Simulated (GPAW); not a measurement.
Set up this calculation in GPAW 26.7.0, as an ASE script.

| Quantity | Value |
| --- | --- |
| Task | single point |
| Functional | PBEsol |
| Potentials or basis | PAW data sets generated in the run's folder for this functional |
| Cutoff | 600 eV |
| Basis | pw |
| k mesh | 8 × 8 × 8 |
| Occupations | fermi-dirac, width 0.05 eV |
| Spin | no spin polarisation |
| Maxiter | 150 |

The system is CaS (Oldhamite).

```
Ca S
1.0
     0.00000    2.84300    2.84300
     2.84300    0.00000    2.84300
     2.84300    2.84300    0.00000
Ca S
1 1
Direct
  0.00000 0.00000 0.00000
  0.50000 0.50000 0.50000
```

These files were run (other wordings do the same):

run.py

```python
from ase import Atoms
from ase.dft.bandgap import bandgap
from ase.io import write
from ase.units import Bohr, GPa
from gpaw import GPAW, PW, setup_paths
from gpaw.elf import elf_from_dft_calculation

setup_paths.insert(0, '.')

atoms = Atoms(['Ca', 'S'],
              cell=[[0.0, 2.843, 2.843],
                    [2.843, 0.0, 2.843],
                    [2.843, 2.843, 0.0]],
              scaled_positions=[[0.0, 0.0, 0.0],
                                [0.5, 0.5, 0.5]],
              pbc=True)

calc = GPAW(mode=PW(600),
            xc='PBEsol',
            kpts={'size': (8, 8, 8), 'gamma': True},
            occupations={'name': 'fermi-dirac', 'width': 0.05},
            nbands=16,
            convergence={'density': 1e-05, 'energy': 1e-05},
            maxiter=150,
            txt='gpaw.txt')
atoms.calc = calc
energy = atoms.get_potential_energy()
forces = atoms.get_forces()
stress = atoms.get_stress()
calc.write('gs.gpw')
write('result.traj', atoms)
print(f'Energy: {energy:.6f} eV')
print('Forces (eV/A):')
print(forces.round(4))
print('Stress (GPa):', (stress / GPa).round(3))
print('Fermi level:', round(calc.get_fermi_level(), 4), 'eV')
print(f'Gap: {bandgap(calc)[0]:.4f} eV, direct: {bandgap(calc, direct=True)[0]:.4f} eV')

# fields on the real-space grid
write('density.cube', atoms, data=calc.get_pseudo_density() * Bohr**3)
write('potential.cube', atoms, data=calc.get_electrostatic_potential())
write('elf.cube', atoms, data=elf_from_dft_calculation(calc).data)
```

Potentials or basis: PAW data sets generated in the run's folder for this functional, pw.

Run with:

```bash
$ gpaw-setup -f PBEsol Ca S
$ OMP_NUM_THREADS=1 python run.py
```

Results of the run:

The pressure is -1.4 GPa. The band gap on the k mesh is 2.25 eV, indirect (least direct gap 3.08 eV).

Wall time 9.7 s on 1 thread of Intel(R) Xeon(R) 6975P-C (Granite Rapids), with other jobs on the host, peak memory 0.16 GiB.
